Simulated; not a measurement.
## VSe2 under changes of volume

One of the cells (19.931 Å³/atom); the others are scaled copies at fixed shape and fractional positions:

```
Se V
1.0
     3.35500    0.00000    0.00000
    -1.67750    2.90552    0.00000
     0.00000    0.00000    6.13400
Se V
2 1
Direct
  0.66667 0.33333 0.75000
  0.33333 0.66667 0.25000
  0.00000 0.00000 0.00000
```

- Program: an electronic-structure code
- Functional: r2SCAN
- Potentials or basis: all-electron LAPW, scalar-relativistic
- Cutoff: 270 eV (chosen from the basis error)
- Basis error allowed: 0.002 eV/atom
- k mesh: 9 × 9 × 5
- Occupations: fermi-dirac, width 0.05 eV
- Spin: collinear spin, ferromagnetic start
- Starting moments: [0.0, 0.0, 2.0] μB

```tsv
volume (Å³/atom)	energy over the lowest point (meV/atom)	pressure (GPa)	moment (μB per cell)	largest force (eV/Å)
18.736	?	?	?	?
19.134	39.02	8.0	0.96	0.643
19.533	21.91	5.9	1.02	0.394
19.931	9.81	3.9	1.05	0.168
20.330	2.61	2.0	1.06	0.039
20.729	0.00	0.3	1.07	0.230
21.127	1.53	-1.3	1.08	0.408
```

Problem. What does the run at 18.736 Å³/atom give?

Solution. Energy over the lowest point 61.30 meV/atom; pressure 10.3 GPa; moment 0.88 μB per cell; largest force 0.919 eV/Å.

Worked out: A Birch-Murnaghan fit of order 3 (a polynomial in V^(-2/3)) to the other rows has its minimum at 20.77 Å³/atom with B0 = V·E''(V) = 89 GPa (rough, since the energies scatter) at fixed shape and positions, which overstates the stiffness. It gives 61.59 meV/atom at 18.736 Å³/atom, against the run's 61.30, and -dE/dV = 10.2 GPa, against 10.3. A parabola through the other rows of the moment, of slope 0.158 μB per Å³/atom there, extrapolates to 0.91 μB, against the run's 0.88.

Energies are extrapolated to zero smearing.

Run times: 7 timed runs behind this (r2SCAN single point; inputs of 3 atoms) took 25 s to 3.3 min of wall time each (median 27 s), on 4 threads of Arm Neoverse V2. Launch command: `dft run input.yaml --threads 4 --pin off --max-ram 12288MiB --backend cpu --events-out ev --progress --plain --runs-dir out`. The hosts were shared, so the times are rough. The program was a development build.
